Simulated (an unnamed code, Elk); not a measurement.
**Deep levels in YS**

```xyz
2
Lattice="0.0000 2.7625 2.7625 2.7625 0.0000 2.7625 2.7625 2.7625 0.0000" Properties=species:S:1:pos:R:3 pbc="T T T"
Y     2.7625    2.7625    2.7625
S     0.0000    0.0000    0.0000
```

Atom numbers follow the list: Y1, S2.

The cell is the one relaxed in the Materials Project (mp-1534), not relaxed further here; entries there can be hypothetical.

Spin polarisation is left out, and whether a magnetic state lies lower isn't shown here.

These are results of Elk 11.2.3 with local patches, DFT, PBE, all-electron APW+lo, Dirac cores, scalar-relativistic bands, not measurements.

The runs use a Γ-centred 9×9×9 k mesh, Fermi–Dirac smearing of 0.0272 eV, R·Kmax = 8 on the mean sphere radius, lmax = 10, no spin polarisation; Elk's stock basis has no local orbital for empty d or f shells, so empty levels can lie too high; the unnamed code's LAPW agrees with Elk's plain run of this crystal in finding no gap (where the two part, Elk's levels and gaps are left out).

Levels are Kohn–Sham eigenvalues in eV below the Fermi level. Cores are solved by the Dirac equation on point nuclei, without Breit or QED terms; the bands are scalar-relativistic. These are initial-state values: measured binding energies are usually larger (except deep s levels of the heaviest atoms), while splittings and shifts carry over better.

S2 (sphere radius 2.20 bohr, 14.65 e inside): 1s 2400.9, 2s 207.10, 2p1/2 152.71, 2p3/2 151.45

(1) List the core levels of Y1.

(2) What are the spin–orbit splittings of the core shells of Y1?

Shifts from these values (positive: deeper below the Fermi level) under changes of the run:

```csv
change,Y1 1s (eV),Y1 3d5/2 (eV),S2 1s (eV),S2 2p3/2 (eV)
volume scaled by 0.95,-0.27,-0.25,-0.06,-0.03
functional revPBE,+0.95,+0.02,+0.49,+0.02
```

## Answers

(1) 1s 16855.9, 2s 2305.6, 2p1/2 2104.1, 2p3/2 2027.4, 3s 364.17, 3p1/2 290.09, 3p3/2 278.10, 3d3/2 147.78, 3d5/2 145.64.

(2) 2p 76.7 eV, 3p 12.0 eV, 3d 2.1 eV.

Wall times with 2 atoms in the input: unnamed code, 10 s, on one thread of Arm Neoverse N1 (where recorded). The unnamed code was a development build.
